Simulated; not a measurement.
A run of the program is set up as follows.

Contents of input.yaml:

```yaml
crystal:
  lattice:
    - [2.8795009639, 0.0, 0.0]
    - [0.039072758, 2.8792794796, 0.0]
    - [0.0174953863, 0.0172449008, 5.1763391994]
  atoms:
    - { symbol: Cu, position: [0.0, 0.5, 0.0] }
    - { symbol: Cu, position: [0.5, 0.0, 0.5] }
    - { symbol: O, position: [0.99842397, 0.00167178, 0.7498871] }
    - { symbol: O, position: [0.00157603, 0.99832822, 0.2501129] }
kpoints:
  mp_grid: { grid: [9, 9, 5] }
  band_path:
    path:
      - [0.0, 0.0, 0.0]
      - [0.5, 0.5, 0.0]
      - [0.5009280546, 0.5009280546, 0.4940215567]
      - [0.5, 0.5, 0.5]
      - [0.5075950467, 0.4924049533, 0.5]
    npoints: 8
scf:
  occupations: { method: fermi_dirac, width: 0.05 }
hamiltonian:
  xc: pbesol
  pseudopotentials:
    kind: all_electron
    lapw: { basis_error: 0.002 }
    relativity: none
output:
  forces: true
  stress: true
  eigenvalues: true
```

Potentials or basis: all-electron LAPW, non-relativistic.

Launch:

```sh
$ dft run input.yaml --threads 2 --pin off --max-ram 8192MiB --backend cpu --events-out ev --progress --plain --runs-dir out
```

Task: Predict the largest force.

Result: 0.011 eV/Å.

Task: Predict the pressure.

Result: 0.3 GPa.

Task: Predict the band gap along the path.

Result: None (metal or under the smearing width).

Forces on the atoms (eV/Å):
```
Cu   0.000  0.000  0.000
Cu   0.000  0.000  0.000
O    0.004 -0.005  0.010
O   -0.004  0.005 -0.010
```

Caveat: the run has no spin polarisation; semilocal functionals often make such compounds metallic where correlation or magnetic order opens a gap, which also shifts bond lengths.

Time and hardware: the PBEsol band structure behind this (4 atoms in its input) took 73 s on 2 threads of Arm Neoverse V2, with a peak memory of 1.1 GiB. The host was shared with other jobs. The program was a development build.
